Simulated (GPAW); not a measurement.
# Ta (P6_3/mmc) in GPAW: settings compared

Aim: see how the results for Ta move with the level of theory and the settings. Levels: PBEsol, PBEsol+D3, PBEsol+D3(BJ), PBEsol+D3(BJ)+ATM. Tasks: relaxation of cell and atoms.

Program: GPAW 26.7.0. These are calculated values, not measurements. Logs are shortened: lines on timing, memory, paths and dates and some standing lists are left out, and cuts for length are marked. The log counts tension as positive stress, the text compression.

## 1. Starting point

Symmetry: P6_3/mmc, No. 194, hexagonal system. Conventional cell: a = 2.900 Å, b = 2.900 Å, c = 5.166 Å, α = 90.00°, β = 90.00°, γ = 120.00°. Ta (site symmetry -6m2) is surrounded by 12 Ta at 2.90 to 3.08 Å.

This isn't the form of Ta at room conditions, which is bcc.

## 2. Relaxation of cell and atoms, PBEsol

Contents of run.py:

```python
from ase import Atoms
from ase.filters import FrechetCellFilter
from ase.io import write
from ase.optimize import BFGS
from gpaw import GPAW, PW, setup_paths

setup_paths.insert(0, '.')

atoms = Atoms(['Ta', 'Ta'],
              cell=[[2.9003720726, 0.0, 0.0],
                    [-1.4501860363, 2.5117958953, 0.0],
                    [0.0, 0.0, 5.166274]],
              scaled_positions=[[0.3333333333, 0.6666666667, 0.25],
                                [0.6666666667, 0.3333333333, 0.75]],
              pbc=True)

calc = GPAW(mode=PW(600),
            xc='PBEsol',
            kpts={'size': (9, 9, 5), 'gamma': True},
            occupations={'name': 'fermi-dirac', 'width': 0.05},
            nbands=26,
            convergence={'density': 1e-05, 'forces': 0.0001},
            maxiter=150,
            txt='gpaw.txt')
atoms.calc = calc
opt = BFGS(FrechetCellFilter(atoms), trajectory='relax.traj', logfile='-')
done = opt.run(fmax=0.02, steps=60)
calc.write('gs.gpw')
write('result.traj', atoms)
print('Converged:', done)
print('Cell:', atoms.cell.cellpar().round(4))
print('Volume:', round(atoms.get_volume(), 4))
print(atoms.get_scaled_positions().round(5))
```

Potentials or basis: PAW data sets generated in the run's folder for this functional, pw.

On the command line:

```sh
$ gpaw-setup -f PBEsol Ta
$ OMP_NUM_THREADS=1 python run.py
```

gpaw.txt:

```text
__  _  _
 | _ |_)|_||  |
 |__||  | ||/\| - 26.7.0

Input parameters:
  mode=PW(ecut=600.0),
  convergence={'density': 1e-05, 'forces': 0.0001},
  kpts=MonkhorstPack(size=(9, 9, 5), gamma=True),
  maxiter=150,
  nbands=26,
  occupations=Occupations(name='fermi-dirac', width=0.05),
  xc=XC(name='PBEsol')

Diagonalizing LCAO Hamiltonian
Converting LCAO to pw mode

          Ta

        Ta

Atoms  # Å, Bohr magnetons
|   | symbol |         x |        y |        z |    initial magnetic moments |
|---|--------|-----------|----------|----------|-----------------------------|
| 0 |     Ta | -0.000000 | 1.674531 | 1.291568 | ( 0.0000,  0.0000,  0.0000) |
| 1 |     Ta |  1.450186 | 0.837265 | 3.874705 | ( 0.0000,  0.0000,  0.0000) |

Unit cell  # Å
| periodic |         x |        y |        z |  lengths |     angles |
|----------|-----------|----------|----------|----------|------------|
|      yes |  2.900372 | 0.000000 | 0.000000 | 2.900372 |  90.000000 |
|      yes | -1.450186 | 2.511796 | 0.000000 | 2.900372 |  90.000000 |
|      yes |  0.000000 | 0.000000 | 5.166274 | 5.166274 | 120.000000 |

Number of symmetries: 12
Symmetry operations  # r_c * U_cc + t_c -> r_c
|    | kind |            matrix            |
|----|------|------------------------------|
|  0 |  σ   |  1, 1, 0,  0,-1, 0,  0, 0, 1 |
|  1 |  S6  |  1, 1, 0, -1, 0, 0,  0, 0,-1 |
|  2 |  E   |  1, 0, 0,  0, 1, 0,  0, 0, 1 |
|  3 |  C2  |  1, 0, 0, -1,-1, 0,  0, 0,-1 |
|  4 |  C2  |  0, 1, 0,  1, 0, 0,  0, 0,-1 |
|  5 |  C3  |  0, 1, 0, -1,-1, 0,  0, 0, 1 |
|  6 |  S6  |  0,-1, 0,  1, 1, 0,  0, 0,-1 |
|  7 |  σ   |  0,-1, 0, -1, 0, 0,  0, 0, 1 |
|  8 |  σ   | -1, 0, 0,  1, 1, 0,  0, 0, 1 |
[... 172 lines left out ...]
Stress tensor  # eV/Ang^3
|        x |        y |        z |
|----------|----------|----------|
| 0.048128 | 0.000000 | 0.000000 |
| 0.000000 | 0.048128 | 0.000000 |
| 0.000000 | 0.000000 | 0.031595 |

Forces  # eV/Ang
|       x |        y |        z |
|---------|----------|----------|
| 0.00000 |  0.00000 | -0.00000 |  # Ta   0
| 0.00000 | -0.00000 |  0.00000 |  # Ta   1

Interpolating wave functions to new cell

          Ta

        Ta

Atoms  # Å, Bohr magnetons
|   | symbol |         x |        y |        z |    initial magnetic moments |
|---|--------|-----------|----------|----------|-----------------------------|
| 0 |     Ta | -0.000000 | 1.663733 | 1.286095 | ( 0.0000,  0.0000,  0.0000) |
| 1 |     Ta |  1.440835 | 0.831866 | 3.858285 | ( 0.0000,  0.0000,  0.0000) |

Unit cell  # Å
| periodic |         x |         y |        z |  lengths |     angles |
|----------|-----------|-----------|----------|----------|------------|
|      yes |  2.881669 | -0.000000 | 0.000000 | 2.881669 |  90.000000 |
|      yes | -1.440835 |  2.495599 | 0.000000 | 2.881669 |  90.000000 |
|      yes |  0.000000 |  0.000000 | 5.144379 | 5.144379 | 120.000000 |

Number of symmetries: 12
Symmetry operations  # r_c * U_cc + t_c -> r_c
|    | kind |            matrix            |
|----|------|------------------------------|
|  0 |  σ   |  1, 1, 0,  0,-1, 0,  0, 0, 1 |
|  1 |  S6  |  1, 1, 0, -1, 0, 0,  0, 0,-1 |
|  2 |  E   |  1, 0, 0,  0, 1, 0,  0, 0, 1 |
|  3 |  C2  |  1, 0, 0, -1,-1, 0,  0, 0,-1 |
|  4 |  C2  |  0, 1, 0,  1, 0, 0,  0, 0,-1 |
|  5 |  C3  |  0, 1, 0, -1,-1, 0,  0, 0, 1 |
|  6 |  S6  |  0,-1, 0,  1, 1, 0,  0, 0,-1 |
|  7 |  σ   |  0,-1, 0, -1, 0, 0,  0, 0, 1 |
|  8 |  σ   | -1, 0, 0,  1, 1, 0,  0, 0, 1 |
[... 113 lines left out ...]
SCF iterations
|iter     | |      energy | eigst |  dens |force |
|---------|-|-------------|-------|-------|------|
|iter:   1| |  -20.595834 | -1.48 |       |      |
|iter:   2| |  -20.593819 | -4.31 | -2.13 |      |
|iter:   3| |  -20.584503c| -3.28 | -2.16 |      |
|iter:   4| |  -20.584845c| -4.85 | -3.06 |      |
|iter:   5| |  -20.585011c| -6.30 | -3.41 |      |
|iter:   6| |  -20.585015c| -7.94c| -4.24 |      |
|iter:   7| |  -20.585015c| -8.37c| -4.99 |      |
|iter:   8| |  -20.585015c| -9.51c| -5.64c|      |
|iter:   9| |  -20.585015c|-10.15c| -6.47c|-4.06c|

Converged in 9 steps
Energy contributions relative to reference atoms: (reference = -848092.280618)

Energy contributions:
  Kinetic:          10.364572
  Coulomb:         -11.685910
  Zero:             -0.529431
  External:          0.000000
  Xc:              -18.721871
  Entropy:          -0.024751
  Spinorbit:         0.000000
  ----------------------------
  Free energy:     -20.597391
  Extrapolated:    -20.585015
[... 58 lines left out ...]
|----------|-----------|-----------|-----------|----------|------------|
|      yes |  2.858796 | -0.000000 | -0.000000 | 2.858796 |  90.000000 |
|      yes | -1.429398 |  2.475790 | -0.000000 | 2.858796 |  90.000000 |
|      yes |  0.000000 | -0.000000 |  5.122802 | 5.122802 | 120.000000 |

Number of symmetries: 12
Symmetry operations  # r_c * U_cc + t_c -> r_c
|    | kind |            matrix            |
|----|------|------------------------------|
|  0 |  σ   |  1, 1, 0,  0,-1, 0,  0, 0, 1 |
|  1 |  S6  |  1, 1, 0, -1, 0, 0,  0, 0,-1 |
|  2 |  E   |  1, 0, 0,  0, 1, 0,  0, 0, 1 |
|  3 |  C2  |  1, 0, 0, -1,-1, 0,  0, 0,-1 |
|  4 |  C2  |  0, 1, 0,  1, 0, 0,  0, 0,-1 |
|  5 |  C3  |  0, 1, 0, -1,-1, 0,  0, 0, 1 |
|  6 |  S6  |  0,-1, 0,  1, 1, 0,  0, 0,-1 |
|  7 |  σ   |  0,-1, 0, -1, 0, 0,  0, 0, 1 |
|  8 |  σ   | -1, 0, 0,  1, 1, 0,  0, 0, 1 |
[... 169 lines left out ...]
No gap
No difference between direct/indirect transitions

Stress tensor  # eV/Ang^3
|        x |        y |         z |
|----------|----------|-----------|
| 0.000654 | 0.000000 |  0.000000 |
| 0.000000 | 0.000654 |  0.000000 |
| 0.000000 | 0.000000 | -0.005867 |

Forces  # eV/Ang
|        x |        y |        z |
|----------|----------|----------|
|  0.00000 |  0.00000 | -0.00004 |  # Ta   0
| -0.00000 | -0.00000 |  0.00004 |  # Ta   1
[... 7 lines left out ...]
Atoms  # Å, Bohr magnetons
|   | symbol |         x |        y |        z |    initial magnetic moments |
|---|--------|-----------|----------|----------|-----------------------------|
| 0 |     Ta | -0.000000 | 1.650482 | 1.281679 | ( 0.0000,  0.0000,  0.0000) |
| 1 |     Ta |  1.429359 | 0.825241 | 3.845031 | ( 0.0000,  0.0000,  0.0000) |

Unit cell  # Å
| periodic |         x |         y |         z |  lengths |     angles |
|----------|-----------|-----------|-----------|----------|------------|
|      yes |  2.858718 | -0.000000 |  0.000000 | 2.858718 |  90.000000 |
|      yes | -1.429359 |  2.475723 | -0.000000 | 2.858718 |  90.000000 |
|      yes |  0.000000 | -0.000000 |  5.126710 | 5.126710 | 120.000000 |

Number of symmetries: 12
Symmetry operations  # r_c * U_cc + t_c -> r_c
|    | kind |            matrix            |
|----|------|------------------------------|
|  0 |  σ   |  1, 1, 0,  0,-1, 0,  0, 0, 1 |
|  1 |  S6  |  1, 1, 0, -1, 0, 0,  0, 0,-1 |
|  2 |  E   |  1, 0, 0,  0, 1, 0,  0, 0, 1 |
|  3 |  C2  |  1, 0, 0, -1,-1, 0,  0, 0,-1 |
|  4 |  C2  |  0, 1, 0,  1, 0, 0,  0, 0,-1 |
|  5 |  C3  |  0, 1, 0, -1,-1, 0,  0, 0, 1 |
|  6 |  S6  |  0,-1, 0,  1, 1, 0,  0, 0,-1 |
|  7 |  σ   |  0,-1, 0, -1, 0, 0,  0, 0, 1 |
|  8 |  σ   | -1, 0, 0,  1, 1, 0,  0, 0, 1 |
[... 113 lines left out ...]
SCF iterations
|iter     | |      energy | eigst |  dens |force |
|---------|-|-------------|-------|-------|------|
|iter:   1| |  -20.594796 | -3.45 |       |      |
|iter:   2| |  -20.594784 | -6.54 | -3.16 |      |
|iter:   3| |  -20.594730c| -5.63 | -3.20 |      |
|iter:   4| |  -20.594731c| -7.51c| -4.18 |      |
|iter:   5| |  -20.594731c| -8.66c| -4.58 |      |
|iter:   6| |  -20.594731c| -9.16c| -5.73c|      |
|iter:   7| |  -20.594731c| -9.41c| -5.75c|-3.32 |
|iter:   8| |  -20.594731c|-10.31c| -6.30c|-4.57c|

Converged in 8 steps
Energy contributions relative to reference atoms: (reference = -848092.280618)

Energy contributions:
  Kinetic:          14.709428
  Coulomb:         -15.260851
  Zero:             -0.532202
  External:          0.000000
  Xc:              -19.499340
  Entropy:          -0.023531
  Spinorbit:         0.000000
  ----------------------------
  Free energy:     -20.606497
  Extrapolated:    -20.594731
[... 28 lines left out ...]
No gap
No difference between direct/indirect transitions

Stress tensor  # eV/Ang^3
|         x |         y |         z |
|-----------|-----------|-----------|
|  0.001155 | -0.000000 |  0.000000 |
| -0.000000 |  0.001155 |  0.000000 |
|  0.000000 | -0.000000 | -0.004365 |

Forces  # eV/Ang
|        x |        y |        z |
|----------|----------|----------|
| -0.00000 | -0.00000 | -0.00002 |  # Ta   0
|  0.00000 |  0.00000 |  0.00002 |  # Ta   1
[... 7 lines left out ...]
Atoms  # Å, Bohr magnetons
|   | symbol |         x |        y |        z |    initial magnetic moments |
|---|--------|-----------|----------|----------|-----------------------------|
| 0 |     Ta | -0.000000 | 1.649093 | 1.285309 | ( 0.0000,  0.0000,  0.0000) |
| 1 |     Ta |  1.428157 | 0.824547 | 3.855931 | ( 0.0000,  0.0000,  0.0000) |

Unit cell  # Å
| periodic |         x |        y |         z |  lengths |     angles |
|----------|-----------|----------|-----------|----------|------------|
|      yes |  2.856313 | 0.000000 | -0.000000 | 2.856313 |  90.000000 |
|      yes | -1.428157 | 2.473640 |  0.000000 | 2.856313 |  90.000000 |
|      yes |  0.000000 | 0.000000 |  5.141240 | 5.141240 | 120.000000 |

Number of symmetries: 12
Symmetry operations  # r_c * U_cc + t_c -> r_c
|    | kind |            matrix            |
|----|------|------------------------------|
|  0 |  σ   |  1, 1, 0,  0,-1, 0,  0, 0, 1 |
|  1 |  S6  |  1, 1, 0, -1, 0, 0,  0, 0,-1 |
|  2 |  E   |  1, 0, 0,  0, 1, 0,  0, 0, 1 |
|  3 |  C2  |  1, 0, 0, -1,-1, 0,  0, 0,-1 |
|  4 |  C2  |  0, 1, 0,  1, 0, 0,  0, 0,-1 |
|  5 |  C3  |  0, 1, 0, -1,-1, 0,  0, 0, 1 |
|  6 |  S6  |  0,-1, 0,  1, 1, 0,  0, 0,-1 |
|  7 |  σ   |  0,-1, 0, -1, 0, 0,  0, 0, 1 |
|  8 |  σ   | -1, 0, 0,  1, 1, 0,  0, 0, 1 |
[... 113 lines left out ...]
SCF iterations
|iter     | |      energy | eigst |  dens |force |
|---------|-|-------------|-------|-------|------|
|iter:   1| |  -20.596325 | -2.36 |       |      |
|iter:   2| |  -20.596162 | -5.38 | -2.57 |      |
|iter:   3| |  -20.595335c| -4.60 | -2.61 |      |
|iter:   4| |  -20.595331c| -6.54 | -3.59 |      |
|iter:   5| |  -20.595331c| -7.55c| -4.07 |      |
|iter:   6| |  -20.595331c| -8.15c| -5.12c|      |
|iter:   7| |  -20.595331c| -8.61c| -5.33c|-2.94 |
|iter:   8| |  -20.595331c| -9.35c| -5.75c|-4.10c|

Converged in 8 steps
Energy contributions relative to reference atoms: (reference = -848092.280618)

Energy contributions:
  Kinetic:          14.495848
  Coulomb:         -15.076786
  Zero:             -0.532151
  External:          0.000000
  Xc:              -19.470796
  Entropy:          -0.022894
  Spinorbit:         0.000000
  ----------------------------
  Free energy:     -20.606778
  Extrapolated:    -20.595331
[... 38 lines left out ...]
Forces  # eV/Ang
|        x |        y |        z |
|----------|----------|----------|
| -0.00000 | -0.00000 |  0.00002 |  # Ta   0
|  0.00000 |  0.00000 | -0.00002 |  # Ta   1

# Writing to gs.gpw (mode='')
```

It took 2.1 min on 1 thread of Arm Neoverse V2, shared host; peak memory 0.27 GiB.

What came out:

* Free energy: -20.6068 eV
* Relaxed volume: 18.16 Å³/atom
* Relaxed cell: a = 2.856 Å, b = 2.856 Å, c = 5.141 Å, α = 90.00°, β = 90.00°, γ = 120.00°
* Space group after relaxing (to 0.05 Å): P6_3/mmc (No. 194)
* Energy gained by relaxing: 16.4 meV/atom
* Ionic steps: 5
* Pressure after relaxing: -0.1 GPa
* Band gap on the k mesh: none (metal or under the smearing width)

Step by step:
| step | energy change (eV) | largest force (eV/Å) | pressure (GPa) | volume (Å³) |
| --- | --- | --- | --- | --- |
| 1 | 0.0000 | 0.0000 | -6.83 | 37.64 |
| 2 | -0.0224 | 0.0001 | -3.71 | 37.00 |
| 3 | -0.0319 | 0.0000 | 0.24 | 36.26 |
| 4 | -0.0321 | 0.0000 | 0.11 | 36.28 |
| 5 | -0.0327 | 0.0000 | -0.08 | 36.33 |

Final structure:
```
CELL_PARAMETERS angstrom
2.85631 0.00000 0.00000
-1.42816 2.47364 0.00000
0.00000 0.00000 5.14124
ATOMIC_POSITIONS crystal
Ta 0.33333 0.66667 0.25000
Ta 0.66667 0.33333 0.75000
```

Caveat: the real-space grid changes only in steps as the cell moves. Spin-orbit coupling is left out, which matters for the levels of Ta.

## 3. Relaxation of cell and atoms, PBEsol+D3

Edit run.py of step 2 so:

```diff
@@ -1,2 +1,3 @@
 from ase import Atoms
+from ase.calculators.mixing import SumCalculator
 from ase.filters import FrechetCellFilter
@@ -4,2 +5,3 @@
 from ase.optimize import BFGS
+from dftd3.ase import DFTD3
 from gpaw import GPAW, PW, setup_paths
@@ -24,3 +26,3 @@
             txt='gpaw.txt')
-atoms.calc = calc
+atoms.calc = SumCalculator([calc, DFTD3(method='pbesol', damping='d3zero')])
 opt = BFGS(FrechetCellFilter(atoms), trajectory='relax.traj', logfile='-')
```

Potentials or basis: PAW data sets generated in the run's folder for this functional, pw.

On the command line:

```sh
$ gpaw-setup -f PBEsol Ta
$ OMP_NUM_THREADS=1 python run.py
```

Run time: 2.3 min. Hardware: 1 thread of Arm Neoverse V2, shared host; peak memory 0.27 GiB.

The run converged. Its results:

* Free energy: -21.5695 eV
* Relaxed volume: 17.69 Å³/atom
* Relaxed cell: a = 2.831 Å, b = 2.831 Å, c = 5.097 Å, α = 90.00°, β = 90.00°, γ = 120.00°
* Space group after relaxing (to 0.05 Å): P6_3/mmc (No. 194)
* Energy gained by relaxing: 46.3 meV/atom
* Ionic steps: 6
* Pressure after relaxing: -0.1 GPa
* Band gap on the k mesh: none (metal or under the smearing width)
* Dispersion energy per atom: -0.489 eV

Stress tensor (GPa, compression positive):
```
-0.13  0.00  0.00
 0.00 -0.13  0.00
 0.00  0.00 -0.03
```

The path:
| step | energy change (eV) | largest force (eV/Å) | pressure (GPa) | volume (Å³) |
| --- | --- | --- | --- | --- |
| 1 | 0.0000 | 0.0000 | -11.77 | 37.64 |
| 2 | -0.0653 | 0.0001 | -6.59 | 36.54 |
| 3 | -0.0920 | 0.0001 | 0.53 | 35.26 |
| 4 | -0.0922 | 0.0000 | 0.05 | 35.34 |
| 5 | -0.0924 | 0.0000 | -0.07 | 35.36 |
| 6 | -0.0926 | 0.0000 | -0.10 | 35.38 |

Final structure:
```
Ta
1.0
     2.83100    0.00000    0.00000
    -1.41550    2.45172    0.00000
     0.00000    0.00000    5.09675
Ta
2
Direct
  0.33333 0.66667 0.25000
  0.66667 0.33333 0.75000
```

Levels at points of the mesh, in eV from the Fermi level:
| k point | band 11 | band 12 | band 13 | band 14 | band 15 | band 16 |
| --- | --- | --- | --- | --- | --- | --- |
| (0.00, 0.00, 0.00) | -0.77 | -0.03 | 0.59 | 0.59 | 1.18 | 1.18 |

Caveat: the real-space grid changes only in steps as the cell moves; pairwise dispersion overbinds metals, which lowers pressure and volume.

(Part 1 of 2 ends here.)
